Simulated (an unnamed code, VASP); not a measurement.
# CsI: VASP beside the unnamed code

Contents of INCAR:

```
  ALGO = Normal
  EDIFF = 1E-6
  ENCUT = 520
  GGA = PE
  ISIF = 2
  ISMEAR = 0
  LASPH = T
  LCHARG = F
  LREAL = F
  LWAVE = F
  NBANDS = 15
  NELM = 100
  PREC = Accurate
  SIGMA = 0.02
```

KPOINTS

```
k-points
0
Gamma
  6 6 6
```

File POSCAR:

```
CsI
1.0
    4.4750463310     -0.1826680000     -0.1826680000
   -0.1826680000      4.4750463310      0.1826680000
   -0.1826680000      0.1826680000      4.4750463310
Cs I
1 1
Direct
    0.0000000000      0.0000000000      0.0000000000
    0.5000000000      0.5000000000      0.5000000000
```

Input for the unnamed code:

```yaml
crystal:
  lattice:
    - [4.475046331, -0.182668, -0.182668]
    - [-0.182668, 4.475046331, 0.182668]
    - [-0.182668, 0.182668, 4.475046331]
  atoms:
    - { symbol: Cs, position: [0.0, 0.0, 0.0] }
    - { symbol: I, position: [0.5, 0.5, 0.5] }
basis:
  ecutwfc: 420
kpoints:
  mp_grid: { grid: [6, 6, 6] }
hamiltonian:
  xc: pbe
scf:
  occupations: { method: gaussian, width: 0.02 }
output:
  forces: true
  stress: true
  eigenvalues: true
  populations: true
```

Alike in both runs: task single point; functional PBE; k mesh 6 × 6 × 6; occupations gaussian, width 0.02 eV; no spin polarisation.

```csv
,VASP,unnamed code
version,VASP 6.6.1,unnamed code
potentials or method,"VASP PAW PBE potentials, release 64 (Cs_sv, I)","scalar-relativistic, plane waves, PAW"
plane-wave cutoff (eV),520,420
valence electrons in the cell,16,26
```

```tsv
	VASP	unnamed code	unnamed code less VASP
gap on the k mesh at the Fermi level (eV)	4.10	4.12	+0.017
least direct gap on the mesh (eV)	4.15	4.16	+0.012
pressure (GPa)	2.2	2.2	-0.06
largest component of the traceless stress (GPa)	0.49	0.48	-0.009
```

With one functional, cell and mesh, what is left measures potentials, basis and numerics. The two sets of potentials don't hold the same shells in valence.

Caveats: spin-orbit coupling is left out, which moves the levels of the heavy elements. A k mesh can miss the band edges.

How long it took:

- unnamed code: 11 s of wall time on 1 thread (processor not recorded), started by `dft run input.yaml --threads 1 --pin off --max-ram 1331MiB --backend cpu --events-out ev --progress --plain --runs-dir out`.

Each run was timed once on a host shared with other jobs, which can slow it. A time includes anything else that the run computed. The unnamed code was a development build. These times show the scale of the cost.
